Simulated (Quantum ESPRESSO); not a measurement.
CSO in Quantum ESPRESSO: the effect of pseudo set

CSO:

```xyz
3
Lattice="2.6007 -3.6279 0.0000 2.6007 3.6279 0.0000 -0.9310 0.0000 4.1416" Properties=species:S:1:pos:R:3 pbc="T T T"
S     0.6916    0.0000    4.1354
O     3.6703    0.0000    1.8075
C     2.7876    0.0000    1.0286
```

The cell comes from a database or a generator and needn't be the stable form of this composition.

Alike in all runs:

```yaml
Program: Quantum ESPRESSO 7.5
Task: phonons
Functional: PBEsol
k_mesh: 4 × 4 × 4, shifted
Occupations: fermi-dirac, width 0.05 eV
Spin: no spin polarisation
```

Each run relaxes the cell or the atoms first.

```tsv
pseudo set	cutoff	highest phonon frequency (cm⁻¹)
GBRV 1.5 PBEsol	612 eV	?
PseudoDojo 0.4.1 SR PBEsol standard	1143 eV	2037
PseudoDojo 0.4 SR PBEsol stringent	1252 eV	2036
```

Q: What does the run with pseudo set GBRV 1.5 PBEsol give?

A: Highest phonon frequency 2075 cm⁻¹.

Time and hardware: 3 timed runs behind this (PBEsol phonon) needed 4.5 to 11 min of wall time each, on 4 MPI ranks of Arm Neoverse V1. The hosts were shared with other jobs, which can slow a run.
